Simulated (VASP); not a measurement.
# NiO2 (P-3m1) in VASP: notebook

The runs below take NiO2 through single point, with PBEsol.

Program: VASP 6.6.1. These are calculated values, not measurements. Logs are shortened: lines on timing, memory, paths and dates and some standing lists are left out, and cuts for length are marked.

### 1 The cell of the first run

Symmetry: P-3m1, No. 164, trigonal system. The conventional cell has a = 2.842 Å, b = 2.842 Å, c = 4.772 Å, α = 90.00°, β = 90.00°, γ = 120.00°. Ni (site symmetry -3m) has 6 O at 1.77 Å as nearest neighbours. O (site symmetry 3m) is surrounded by 3 Ni at 1.77 Å.

The cell comes from a database or a generator and needn't be the stable form of this composition.

### 2 Single point, PBEsol

Input file INCAR:

```
SYSTEM = NiO2
ALGO = Normal ; EDIFF = 1E-6
ENCUT = 520 ; GGA = PS
ISIF = 2 ; ISMEAR = 0
LASPH = .TRUE. ; LCHARG = .TRUE.
LELF = .TRUE. ; LREAL = .FALSE.
LVHAR = .TRUE. ; LWAVE = .FALSE.
NBANDS = 18 ; NELM = 80
PREC = Accurate ; SIGMA = 0.05
```

Input file KPOINTS:

```
k-points
0
G
  12 12 6
  0 0 0
```

Input file POSCAR:

```
NiO2
1.0
    2.8419904474      0.0000000000      0.0000000000
   -1.4209952237      2.4612359247      0.0000000000
    0.0000000000      0.0000000000      4.7717019612
Ni O
1 2
Direct
    0.0000000000      0.0000000000      0.5000000000
    0.6666666667      0.3333333333      0.6373845568
    0.3333333333      0.6666666667      0.3626154432
```

Potentials or basis: VASP PAW PBE potentials, release 64 (Ni, O).

The run is started by

```sh
> cat potpaw_PBE.64/Ni/POTCAR potpaw_PBE.64/O/POTCAR > POTCAR
> mpirun -np 1 vasp_std > vasp.out
```

OUTCAR:

```text
SYSTEM = NiO2
   EDIFF = 1E-6
   ENCUT = 520
   GGA = PS
   ISIF = 2
   ISMEAR = 0
   LASPH = .TRUE.
   LREAL = .FALSE.
   NELM = 80
   PREC = Accurate

 ion  position               nearest neighbor table
   1  0.000  0.000  0.500-   2 1.77   3 1.77   3 1.77   2 1.77   2 1.77   3 1.77
   2  0.667  0.333  0.637-   1 1.77   1 1.77   1 1.77
   3  0.333  0.667  0.363-   1 1.77   1 1.77   1 1.77

  LATTYP: Found a hexagonal cell.
 ALAT       =     2.8419904474
 C/A-ratio  =     1.6790000000

  Lattice vectors:

 A1 = (   2.8419904474,   0.0000000000,   0.0000000000)
 A2 = (  -1.4209952237,   2.4612359247,   0.0000000000)
 A3 = (   0.0000000000,   0.0000000000,   4.7717019612)

Analysis of symmetry for initial positions (statically):
=====================================================================
 Subroutine PRICEL returns:
 Original cell was already a primitive cell.

 Routine SETGRP: Setting up the symmetry group for a
 hexagonal supercell.

 Subroutine GETGRP returns: Found 12 space group operations
 (whereof 12 operations were pure point group operations)
 out of a pool of 24 trial point group operations.

The static configuration has the point symmetry D_3d.

Analysis of symmetry for dynamics (positions and initial velocities):
=====================================================================
 Subroutine PRICEL returns:
 Original cell was already a primitive cell.

 Routine SETGRP: Setting up the symmetry group for a
 hexagonal supercell.

 Subroutine GETGRP returns: Found 12 space group operations
 (whereof 12 operations were pure point group operations)
 out of a pool of 24 trial point group operations.

The dynamic configuration has the point symmetry D_3d.

 Subroutine INISYM returns: Found 12 space group operations
 (whereof 12 operations are pure point group operations),
 and found     1 'primitive' translations

----------------------------------------------------------------------------------------

                                     Primitive cell

  volume of cell :      33.3771

  direct lattice vectors                    reciprocal lattice vectors
     2.841990447  0.000000000  0.000000000     0.351866067  0.203149968  0.000000000
    -1.420995224  2.461235925  0.000000000     0.000000000  0.406299937  0.000000000
     0.000000000  0.000000000  4.771701961     0.000000000  0.000000000  0.209568831

  length of vectors
     2.841990447  2.841990447  4.771701961     0.406299937  0.406299937  0.209568831

[... 79 lines left out ...]
   LASPH  =      T    aspherical Exc in radial PAW
   ENCUT  =  520.0 eV  38.22 Ry    6.18 a.u.   5.28  5.28  8.87*2*pi/ulx,y,z
   NELM   =     80;   NELMIN=  2; NELMDL= -5     # of ELM steps
   EDIFF  = 0.1E-05   stopping-criterion for ELM
   LREAL  =      F    real-space projection
   EDIFFG = 0.1E-04   stopping-criterion for IOM
   NSW    =      0    number of steps for IOM
   IBRION =     -1    ionic relax: 0-MD 1-quasi-New 2-CG
   NFREE  =      0    steps in history (QN), initial steepest desc. (CG)
   ISIF   =      2    stress and relaxation
   ISYM   =      2    0-nonsym 1-usesym 2-fastsym
   POTIM  = 0.5000    time-step for ionic-motion
   TEBEG  =    0.0;   TEEND  =   0.0 temperature during run
   PSTRESS=    0.0 pullay stress
   NELECT =      22.0000    total number of electrons
   NUPDOWN=      -1.0000    fix difference up-down
   EMIN   =  10.00;   EMAX   =-10.00  energy-range for DOS
   EFERMI =   0.00;   METHOD = LEGACY
   ISMEAR =     0;   SIGMA  =   0.05  broadening in eV -4-tet -1-fermi 0-gaus
   EFERMI_NEDOS =   21; number of points for ismear=-14 and -15
   IALGO  =     38    algorithm
   IMIX   =      4    mixing-type and parameters
     AMIX     =   0.40;   BMIX     =  1.00
     AMIX_MAG =   1.60;   BMIX_MAG =  1.00
  volume/ion in A,a.u.               =      11.13        75.08
  Fermi-wavevector in a.u.,A,eV,Ry     =   1.424730  2.692350 27.617874  2.029856
  Thomas-Fermi vector in A             =   2.545190
   LORBIT       =      0    0 simple, 1 ext, 2 COOP (PROOUT), +10 PAW based schemes
   GGA     = PS    functional components
   LHFCALC =     F    Hartree Fock is set to
   AEXX    =    0.0000 exact exchange contribution
   IVDW    =     0    specifies the selected vdW correction
   LEPSILON=     F    determine dielectric tensor
   LRPA    =     F    only Hartree local field effects (RPA)
 non-spin polarized calculation
 Gauss-broadening in eV      SIGMA  =   0.05
  energy-cutoff  :      520.00
  volume of cell :       33.38
 maximum number of plane-waves:       909
 NGX is ok and might be reduce to    24
   NGX = 11   NGY = 11   NGZ = 17

 number of electron      21.9999994 magnetization

 Free energy of the ion-electron system (eV)
  ---------------------------------------------------
  ext. energy  EPLUGINS =         0.00000000
  ---------------------------------------------------
  free energy    TOTEN  =       -17.44983093 eV

  energy without entropy =      -17.44983093  energy(sigma->0) =      -17.44983093

 E-fermi :   2.9979     XC(G=0): -10.1221

 val. band max:        2.8036690058   @ k =   0.0000   0.0000   0.5000
 cond. band min:       3.4840164705   @ k =   0.3333   0.0000   0.1667
 fundamental gap:      0.6803474646
 Fermi energy:         2.9978992051

 k-point     1 :       0.0000    0.0000    0.0000
  band No.  band energies     occupation
      1     -19.1407      2.00000
      2     -14.1795      2.00000
      3      -5.4614      2.00000
      4      -5.4614      2.00000
      5      -3.1548      2.00000
      6       0.0028      2.00000
[... 481 lines left out ...]
      5      -2.8593      2.00000
      6      -1.2475      2.00000
[... 10 lines left out ...]
     17      19.6756      0.00000
     18      22.6032      0.00000

 [... further k-points ...]
[... 5 lines left out ...]
  --------------------------------------------------------------------------------------
  -------------------------------------------------------------------------------------
  Total        8.1609247      8.1609247      6.7228401     -0.0000000      0.0000000      0.0000000
  in kB      391.7425850    391.7425849    322.7113159     -0.0000000      0.0000000      0.0000000
  external PRESSURE =     368.7321619 kB  Pullay stress =       0.0000000 kB

 VOLUME and BASIS-vectors are now :
 -----------------------------------------------------------------------------
  energy-cutoff  :      520.00
  volume of cell :       33.38
      direct lattice vectors                 reciprocal lattice vectors
     2.841990447  0.000000000  0.000000000     0.351866067  0.203149968  0.000000000
    -1.420995224  2.461235925  0.000000000     0.000000000  0.406299937  0.000000000
     0.000000000  0.000000000  4.771701961     0.000000000  0.000000000  0.209568831

 POSITION                                       TOTAL-FORCE (eV/Angst)
 -----------------------------------------------------------------------------------
      0.00000      0.00000      2.38585         0.000000      0.000000      0.000000
      1.42100      0.82041      3.04141        -0.000000      0.000000      5.193532
     -0.00000      1.64082      1.73029         0.000000     -0.000000     -5.193532
 -----------------------------------------------------------------------------------
    total drift:                                0.000000      0.000000      0.000000

  FREE ENERGIE OF THE ION-ELECTRON SYSTEM (eV)
  ---------------------------------------------------
  free  energy   TOTEN  =       -17.4498309270 eV

  energy  without entropy=      -17.4498309270  energy(sigma->0) =      -17.44983093
```

OSZICAR:

```text
N       E                     dE             d eps       ncg     rms          rms(c)
DAV:   1     0.175249571455E+03    0.17525E+03   -0.11863E+04  3632   0.146E+03
DAV:   2    -0.952405771345E+01   -0.18477E+03   -0.17102E+03  3930   0.326E+02
DAV:   3    -0.250587129403E+02   -0.15535E+02   -0.15342E+02  4062   0.111E+02
DAV:   4    -0.252686843863E+02   -0.20997E+00   -0.20978E+00  4134   0.130E+01
DAV:   5    -0.252717312029E+02   -0.30468E-02   -0.30464E-02  4090   0.158E+00    0.336E+01
DAV:   6    -0.290061839300E+02   -0.37345E+01   -0.55154E+01  4510   0.174E+02    0.479E+01
DAV:   7    -0.174655751336E+02    0.11541E+02   -0.20663E+01  4196   0.124E+02    0.712E+00
DAV:   8    -0.174705372051E+02   -0.49621E-02   -0.21721E+00  4516   0.179E+01    0.411E+00
DAV:   9    -0.174551271113E+02    0.15410E-01   -0.12440E-01  5336   0.867E+00    0.640E-01
DAV:  10    -0.174537991142E+02    0.13280E-02   -0.49200E-02  3990   0.625E+00    0.731E-01
DAV:  11    -0.174497725552E+02    0.40266E-02   -0.75242E-03  4310   0.250E+00    0.109E-01
DAV:  12    -0.174498245389E+02   -0.51984E-04   -0.12721E-03  3978   0.360E-01    0.556E-02
DAV:  13    -0.174498301909E+02   -0.56520E-05   -0.14117E-04  4022   0.184E-01    0.139E-02
DAV:  14    -0.174498324505E+02   -0.22597E-05   -0.27069E-05  4966   0.967E-02    0.167E-02
DAV:  15    -0.174498311397E+02    0.13109E-05   -0.11149E-05  3902   0.889E-02    0.376E-03
DAV:  16    -0.174498309270E+02    0.21264E-06   -0.12439E-06  3096   0.142E-02
   1 F= -.17449831E+02 E0= -.17449831E+02  d E =-.980054E-11
```

Wall time 43 s (1 thread of Intel Xeon Platinum 8488C (Sapphire Rapids), shared host); peak memory 0.19 GiB.

What came out:

| Property | Result |
| --- | --- |
| Free energy | -17.4498 eV |
| Pressure | 36.9 GPa |
| Largest force | 5.194 eV/Å |
| Band gap on the k mesh | 0.68 eV, indirect (least direct gap 1.03 eV) |

Forces in eV/Å, atoms in the order of the input:
```
Ni   0.000  0.000  0.000
O    0.000  0.000  5.194
O    0.000  0.000 -5.194
```

Levels at points of the mesh, in eV from the valence-band top:
```csv
k point,band 7,band 8,band 9,band 10,band 11,band 12,band 13,band 14,band 15,band 16
"(0.00, 0.00, 0.00)",-2.80,-2.32,-1.98,-1.98,-0.10,2.38,2.38,6.44,11.19,14.49
"(0.50, 0.00, 0.00)",-4.20,-2.77,-2.54,-1.64,-1.12,1.01,2.58,11.36,11.63,13.61
"(0.00, 0.00, 0.50)",-2.80,-2.80,-1.98,-1.98,0.00,2.38,2.38,7.65,10.19,13.12
"(0.50, 0.00, 0.50)",-4.15,-2.77,-2.51,-1.44,-1.14,0.99,2.56,10.31,12.06,14.47
```

Caveat: the pressure on the cell as given is tens of GPa; the PAW data sets were made with another functional, which shifts forces and pressure a little.

### 3 Single point, PBEsol

Input file INCAR:

```
PREC = Accurate ; ENCUT = 520
EDIFF = 1E-6 ; ISMEAR = 0
SIGMA = 0.05 ; LREAL = False
LASPH = True ; NELM = 80
ALGO = Normal ; ISIF = 2
LWAVE = False ; LCHARG = True
GGA = PS ; LELF = True
LVHAR = True ; NBANDS = 18
```

Input file KPOINTS:

```
regular mesh
0
Gamma
  12 12 6
```

Input file POSCAR:

```
NiO2
1.0
    2.8624235356      0.0000000000      0.0000000000
   -1.4312117678      2.4789314982      0.0000000000
    0.0000000000      0.0000000000      4.7038205961
Ni O
1 2
Direct
    0.0000000000      0.0000000000      0.5000000000
    0.6666666667      0.3333333333      0.7127976082
    0.3333333333      0.6666666667      0.2872023918
```

Potentials or basis: VASP PAW PBE potentials, release 64 (Ni, O).

The run is started by

```sh
> cat potpaw_PBE.64/Ni/POTCAR potpaw_PBE.64/O/POTCAR > POTCAR
> mpirun -np 1 vasp_std > vasp.out
```

Wall time 42 s (1 thread of Intel Xeon Platinum 8488C (Sapphire Rapids), shared host); peak memory 0.19 GiB.

Results (log left out):

```
Free energy            : -18.5424 eV
Pressure               : -17.4 GPa
Largest force          : 1.606 eV/Å
Band gap on the k mesh : 0.78 eV, indirect (least direct gap 0.93 eV)
```

Forces in eV/Å, atoms in the order of the input:
```
Ni   0.000  0.000  0.000
O    0.000  0.000 -1.606
O    0.000  0.000  1.606
```

Stress tensor (GPa, compression positive):
```
-18.27   0.00   0.00
  0.00 -18.27   0.00
  0.00   0.00 -15.54
```

Levels at points of the mesh, in eV from the valence-band top:
| k point | band 9 | band 10 | band 11 | band 12 | band 13 | band 14 |
| --- | --- | --- | --- | --- | --- | --- |
| (0.00, 0.00, 0.00) | -0.86 | -0.53 | -0.44 | 1.93 | 1.93 | 7.08 |
| (0.50, 0.00, 0.00) | -1.50 | -1.50 | -0.90 | 1.40 | 1.89 | 11.86 |
| (0.00, 0.00, 0.50) | -0.90 | -0.90 | -0.17 | 1.97 | 1.97 | 8.86 |
| (0.50, 0.00, 0.50) | -1.50 | -1.39 | -0.96 | 1.41 | 1.81 | 11.37 |

Caveat: so large a pressure means that the cell lies far from this level's equilibrium, or that cutoff or potentials fall short; the potentials were made for another functional, which shifts forces and pressure.
